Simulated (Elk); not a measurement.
**Band table of TiB**

```
cell (Å)
  0.0000 2.1010 2.1010
  2.1010 0.0000 2.1010
  2.1010 2.1010 0.0000
atom  nuclear charge  fractional position
  1  22.00  0.2500 0.2500 0.2500
  2  5.00  0.0000 0.0000 0.0000
```

The cell is entry 1511332 of the Crystallography Open Database, unrelaxed.

Level of theory: DFT with PBE, scalar-relativistic, in Elk 11.2.3 (with local patches); a Γ-centred 13×13×13 k mesh, Fermi–Dirac smearing of 0.054 eV, R·Kmax = 7.5, lmax = 8, sphere radii Ti 1.86, B 1.39 bohr, no spin polarisation. all-electron APW+lo with Dirac cores.

Elk's basis wasn't converged run by run.

Path points, in fractions of the reciprocal vectors: Γ (0.000, 0.000, 0.000), X (-0.500, -0.500, 0.000), U (-0.375, -0.375, 0.250), K (-0.375, 0.000, 0.375), L (0.000, 0.000, 0.500), W (-0.500, -0.250, 0.250). The distance column jumps between branches of the path. Levels in eV from the Fermi level; bands 5 to 11, counted from the lowest band of the run. The gap is zero.

```
# k(1/Å) point b5 b6 b7 b8 b9 b10 b11
0.000 Γ -8.90 -1.91 -1.91 -1.91 3.33 3.33 12.39
0.142 - -8.82 -1.97 -1.86 -1.86 3.22 3.36 12.46
0.285 - -8.57 -2.12 -1.72 -1.72 2.92 3.44 12.56
0.427 - -8.17 -2.35 -1.48 -1.48 2.47 3.58 12.19
0.570 - -7.65 -2.63 -1.15 -1.15 1.96 3.76 11.52
0.712 - -7.05 -2.94 -0.73 -0.73 1.46 3.96 10.64
0.854 - -6.42 -3.25 -0.22 -0.22 1.07 4.18 9.63
0.997 - -5.83 -3.55 0.34 0.34 0.84 4.39 8.58
1.139 - -5.33 -3.83 0.82 0.94 0.94 4.58 7.59
1.282 - -4.95 -4.07 0.94 1.50 1.50 4.71 6.76
1.424 - -4.71 -4.25 1.08 1.87 1.87 4.79 6.24
1.495 X -4.67 -4.28 1.10 1.92 1.92 4.80 6.17
1.561 - -4.65 -4.28 1.07 1.89 1.93 4.76 6.11
1.694 - -4.52 -4.26 0.91 1.70 1.97 4.56 5.82
1.826 - -4.31 -4.19 0.68 1.37 1.91 4.28 5.70
1.958 - -4.26 -3.89 0.33 0.99 1.87 3.97 5.92
2.024 U -4.28 -3.71 0.07 0.79 1.95 3.81 6.12
2.940 K -4.28 -3.71 0.07 0.79 1.95 3.81 6.12
3.084 - -4.41 -3.28 -0.62 0.38 2.42 3.44 6.64
3.228 - -4.67 -2.86 -1.29 0.01 3.08 3.22 6.84
3.372 - -5.09 -2.52 -1.73 -0.32 2.76 4.14 6.57
3.516 - -5.67 -2.45 -1.76 -0.61 2.53 4.54 6.82
3.661 - -6.33 -2.49 -1.56 -0.89 2.41 4.21 7.93
3.805 - -7.00 -2.47 -1.43 -1.15 2.44 3.78 9.30
3.949 - -7.62 -2.36 -1.44 -1.39 2.59 3.49 10.59
4.093 - -8.15 -2.22 -1.61 -1.57 2.82 3.36 11.62
4.237 - -8.56 -2.07 -1.77 -1.74 3.06 3.32 12.23
4.381 - -8.82 -1.95 -1.88 -1.86 3.26 3.33 12.44
4.526 Γ -8.90 -1.91 -1.91 -1.91 3.33 3.33 12.39
4.662 - -8.83 -1.95 -1.88 -1.88 3.30 3.30 12.42
4.798 - -8.60 -2.04 -1.78 -1.78 3.21 3.21 12.07
4.935 - -8.23 -2.17 -1.63 -1.63 3.12 3.12 11.35
5.071 - -7.76 -2.32 -1.48 -1.48 3.08 3.08 10.42
5.207 - -7.22 -2.45 -1.34 -1.34 3.15 3.15 9.37
5.343 - -6.66 -2.54 -1.26 -1.26 3.36 3.36 8.28
5.480 - -6.17 -2.55 -1.22 -1.22 3.67 3.67 7.28
5.616 - -5.79 -2.51 -1.21 -1.21 3.99 3.99 6.50
5.752 - -5.60 -2.46 -1.21 -1.21 4.21 4.21 6.06
5.821 L -5.58 -2.45 -1.22 -1.22 4.24 4.24 6.00
5.891 - -5.56 -2.45 -1.23 -1.20 4.23 4.24 5.97
6.032 - -5.43 -2.50 -1.30 -1.05 4.12 4.28 5.78
6.173 - -5.18 -2.60 -1.39 -0.74 3.81 4.33 5.59
6.314 - -4.88 -2.76 -1.42 -0.26 3.22 4.36 5.56
6.455 - -4.58 -2.97 -1.32 0.36 2.49 4.34 5.68
6.596 - -4.34 -3.17 -1.04 0.97 1.80 4.24 5.84
6.737 - -4.17 -3.32 -0.58 0.72 1.97 4.02 5.95
6.878 W -4.11 -3.39 -0.11 0.17 2.29 3.86 5.97
7.014 - -4.13 -3.54 0.11 0.23 2.27 3.89 5.97
7.150 - -4.17 -3.88 0.40 0.63 2.22 4.00 5.97
7.286 - -4.23 -4.21 0.63 1.21 2.13 4.22 5.98
7.422 - -4.50 -4.26 0.89 1.66 2.03 4.52 6.04
7.558 - -4.65 -4.28 1.07 1.89 1.94 4.76 6.15
7.626 X -4.67 -4.28 1.10 1.92 1.92 4.80 6.17
```

Time and hardware: the Elk run behind this (2 atoms in its input) took 71 s on one thread of Arm Neoverse V1. Launch command: `OMP_NUM_THREADS=1 elk`. The host was shared with other jobs.
